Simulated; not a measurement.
# Does relaxation matter for the field gradients of Li₂CO₃?

Start: an entry of the Crystallography Open Database (COD).

Space group C2/c (No. 15); a = 8.3900, b = 5.0000, c = 6.2100 Å, β = 114.50°.

```csv
site,Wyckoff,site symmetry,x,y,z
Li,8f,1,0.7030,0.9500,0.8400
C,4e,2,0.5000,0.5570,0.2500
O7,8f,1,0.1450,0.9330,0.3200
O11,4e,2,0.5000,0.8130,0.2500
```

One atom of each set is listed; the run and its k-mesh use a cell of 12 atoms with edges of 4.88, 4.88, 6.21 Å.

Level of theory: DFT, PBE, plane waves and PAW, scalar-relativistic, 420 eV cutoff, Γ-centred 5×5×4 k-points, Fermi–Dirac smearing 0.02 eV.

The largest force at the start is 1.9 eV/Å. Relaxing the ions at fixed cell moves them by 0.051 Å at most (atom 7, O) and 0.047 Å rms. End positions:

Li (0.6973, 0.9483, 0.8360)
C (0.5000, 0.5658, 0.2500)
O7 (0.1468, 0.9352, 0.3133)
O11 (0.5000, 0.8220, 0.2500)

| site | moved (Å) | first shell before | first shell after | V_zz before (10²¹ V/m²) | η before |
| --- | --- | --- | --- | --- | --- |
| Li | 0.045 | 4 O at 1.96–2.00 Å | 4 O at 1.90–2.02 Å | -0.062 | 0.72 |
| C | 0.044 | 3 O at 1.27–1.28 Å | 3 O at 1.28–1.30 Å | 2.74 | 0.08 |
| O7 | 0.051 | 1 C at 1.27 Å, 3 Li at 1.96–2.00 Å | 1 C at 1.30 Å, 3 Li at 1.96–2.02 Å | 11.71 | 0.97 |
| O11 | 0.045 | 1 C at 1.28 Å, 2 Li at 1.96 Å | 1 C at 1.28 Å, 2 Li at 1.90 Å | -11.75 | 0.99 |

(1) How do the gradients change?

Results:

(1) 

```tsv
site	V_zz after	η after	change of V_zz
Li	0.081	0.88	–
C	2.63	0.14	-0.11
O7	12.54	0.88	+0.83
O11	-11.91	0.98	-0.16
```

The largest change of V_zz along a kept axis is on O7, from 11.71 to 12.54. In per cent, |V_zz| changes by -4 on C, +1 to +7 on O (all sites that start above 0.5). On Li the largest principal value lies along another axis in the second run, so the two V_zz can't be compared directly.

With these PAW files V_zz is typically within 2 to 3 % of all-electron values, but misses above 10 % occur on Li.

Of two timed runs behind this (inputs of 12 atoms), the shorter took 10 s of wall time and the longer 31 s, on one thread of Arm Neoverse V2. Launch command: `dft run input.yaml --threads 1 --pin off --max-ram 2560MiB --backend cpu --events-out ev --progress --plain --runs-dir out`. The hosts were shared with other jobs. The program was a development build.
